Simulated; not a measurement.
CrHgO₄: ²⁰¹Hg nuclear quadrupole resonance

Cell: a computed structure from the Materials Project (it need not be an observed phase), atoms as given.

Space group P2_1/c (No. 14); a = 5.5323, b = 8.4704, c = 8.8265 Å, β = 124.41°.

```
site  Wyckoff  site symmetry       x       y       z
  Cr       4e              1  0.3914  0.3109  0.1616
  Hg       4e              1  0.9107  0.4611  0.6641
  O9       4e              1  0.7258  0.2791  0.2208
 O13       4e              1  0.2313  0.4333  0.9917
 O17       4e              1  0.2030  0.3602  0.6027
 O21       4e              1  0.4080  0.1138  0.8433
```

One atom of each set is listed.

Computed with an electronic-structure code: DFT, PBE, plane waves and PAW, scalar-relativistic, 420 eV cutoff, Γ-centred 5×3×4 k-points, Fermi–Dirac smearing 0.02 eV.

²⁰¹Hg: I = 3/2, Q = 387.0 mb (year-2017 value). Static lattice, zero field.

Question: Predict the zero-field ²⁰¹Hg lines of each site.

Answer: For I = 3/2 there is one line, ν = (|C_Q|/2)(1 + η²/3)^½.

```json
{"site": "Hg", "atoms": "4", "V_zz (10²¹ V/m²)": "-21.7", "C_Q (MHz)": "-203", "η": "0.54", "line frequencies (MHz)": "106.5"}
```

Spin–orbit coupling is left out, which by the program's warning shifts gradients at and beside heavy atoms such as Hg by some per cent, and by up to a factor of two.

The run behind this (24 atoms in its input) needed 95 s on one thread of Intel Xeon Platinum 8488C (Sapphire Rapids). The command was `dft run input.yaml --threads 1 --pin off --max-ram 3072MiB --backend cpu --events-out ev --progress --plain --runs-dir out`. The host was shared, so the time is rough. The program was a development build.
